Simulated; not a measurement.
# YS: course of a relaxation

These are results of DFT PBE, scalar-relativistic, plane waves, PAW, not measurements. Run with 420 eV cutoff, 14×14×14 k-mesh, Gaussian smearing of 0.10 eV, no spin polarisation.

What was changed in YSe: Se → S on all its sites, cell and atoms relaxed.

A cell with an odd number of electrons and no spin polarisation is a metal by construction and may be lower with spin.

Input:

```yaml
crystal:
  lattice:
    - [0.0, 2.7882341489, 2.7882341489]
    - [2.7882341489, 0.0, 2.7882341489]
    - [2.7882341489, 2.7882341489, 0.0]
  atoms:
    - { symbol: "Y", position: [0.0, 0.0, 0.0] }
    - { symbol: S, position: [0.5, 0.5, 0.5] }
basis:
  ecutwfc: 420
kpoints:
  mp_grid: { grid: [14, 14, 14] }
hamiltonian:
  xc: pbe
scf:
  occupations: { method: gaussian, width: 0.1 }
output:
  forces: true
  stress: true
  eigenvalues: true
relax:
  adjacent_minimum: "off"
  f_tol: 0.01
  max_steps: 60
  cell: { stress_tol: 0.1 }
```

F is the free energy. Steps run on the plane waves of an earlier cell, but the last one, and at times one on the way, on a freshly chosen basis, so a repeated geometry can differ a little in energy.

Steps:

| step | F − F(1) (eV) | largest force component (eV/Å) | V (Å³/atom) | P (GPa) |
| --- | --- | --- | --- | --- |
| 1 | 0.0000 | 0.000 | 21.676 | -2.24 |
| 2 | 0.0034 | 0.000 | 20.515 | 2.98 |
| 3 | -0.0078 | 0.000 | 21.162 | -0.12 |
| 4 | -0.0078 | 0.000 | 21.134 | 0.01 |
| 5 | -0.0078 | 0.000 | 21.134 | 0.01 |

Relaxed structure:

```xyz
2
Lattice="0.0000 2.7648 2.7648 2.7648 0.0000 2.7648 2.7648 2.7648 0.0000" Properties=species:S:1:pos:R:3 pbc="T T T"
Y     0.0000    0.0000    0.0000
S     2.7648    2.7648    2.7648
```

It takes space group Fm-3m (No. 225, cubic). The conventional cell has a = 5.530 Å, b = 5.530 Å, c = 5.530 Å, α = 90.00°, β = 90.00°, γ = 90.00°. Around Y (site symmetry m-3m) lie 6 S at 2.76 Å. S (site symmetry m-3m) has 6 Y at 2.76 Å as nearest neighbours.

The run converged. The run took about 30 core-seconds.